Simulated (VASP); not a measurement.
Input of a VASP 6.6.1 run:

POSCAR

```
Te2Pt
1.0
    4.0100000000      0.0000000000      0.0000000000
   -2.0050000000      3.4727618692      0.0000000000
    0.0000000000      0.0000000000      5.2010000000
Pt Te
1 2
Direct
   -0.0062090000     -0.0343730000     -0.0176210000
    0.6542120000      0.3245970000      0.7455800000
    0.3334640000      0.6888550000      0.2468260000
```

INCAR.step1

```
SYSTEM = Te2Pt
PREC = Accurate ; ENCUT = 520
EDIFF = 1E-5 ; ISMEAR = -5
SIGMA = 0.05 ; LREAL = .False.
LASPH = .True. ; NELM = 60
ALGO = Normal ; ISIF = 2
LWAVE = .True. ; LCHARG = .False.
LMAXMIX = 4 ; GGA = PE
```

File INCAR.step2:

```
SYSTEM = Te2Pt
PREC = Accurate ; ENCUT = 520
EDIFF = 1E-6 ; ISMEAR = -5
SIGMA = 0.05 ; LREAL = .False.
LASPH = .True. ; NELM = 60
ALGO = Normal ; ISIF = 2
LWAVE = .False. ; LCHARG = .False.
LMAXMIX = 4 ; METAGGA = LMBJ
LORBIT = 11 ; ISTART = 1
NEDOS = 2001
```

File KPOINTS:

```
Automatic mesh
0
Gamma
  8 8 5
  0 0 0
```

Potentials or basis: VASP PAW PBE potentials, release 64 (Pt, Te).

Run with:

```bash
$ cat potpaw_PBE.64/Pt/POTCAR potpaw_PBE.64/Te/POTCAR > POTCAR
$ cp INCAR.step1 INCAR
$ mpirun -np 1 vasp_std > vasp.out
$ cp INCAR.step2 INCAR
$ mpirun -np 1 vasp_std > vasp.out
```

**Question.** Predict the band gap on the k mesh.

**Answer.** None (metal or under the smearing width).

States per cell in windows of 1 eV (zero at the Fermi level; states under -8 eV left out):
```
from (eV)  total  Pt1_d  Te3_p  Te2_p  Pt1_p  Pt1_s  Te2_d
     -8.0   0.46   0.08   0.05   0.06   0.00   0.06   0.00
     -7.0   3.21   1.24   0.33   0.41   0.05   0.14   0.01
     -6.0   2.60   1.20   0.23   0.28   0.05   0.07   0.01
     -5.0   4.34   2.83   0.25   0.23   0.06   0.06   0.02
     -4.0   2.66   1.39   0.23   0.19   0.08   0.09   0.01
     -3.0   2.28   0.71   0.34   0.31   0.16   0.01   0.01
     -2.0   1.78   0.33   0.34   0.32   0.13   0.01   0.01
     -1.0   0.62   0.10   0.12   0.12   0.03   0.00   0.00
      0.0   1.75   0.49   0.28   0.26   0.03   0.01   0.02
      1.0   2.11   0.50   0.42   0.42   0.04   0.01   0.02
      2.0   0.15   0.03   0.03   0.03   0.00   0.00   0.00
      3.0   1.27   0.09   0.09   0.10   0.05   0.18   0.07
      4.0   1.08   0.05   0.08   0.08   0.05   0.12   0.07
      5.0   1.49   0.09   0.06   0.07   0.08   0.04   0.11
      6.0   0.16   0.01   0.01   0.01   0.00   0.00   0.01
```

 The run has no spin-orbit coupling, so splittings on Pt, Te are missing.

Time and hardware: the VASP run behind this (3 atoms in its input) needed 17 min of wall time on one MPI rank of AMD EPYC 7571. The host was shared with other jobs, which can slow a run.
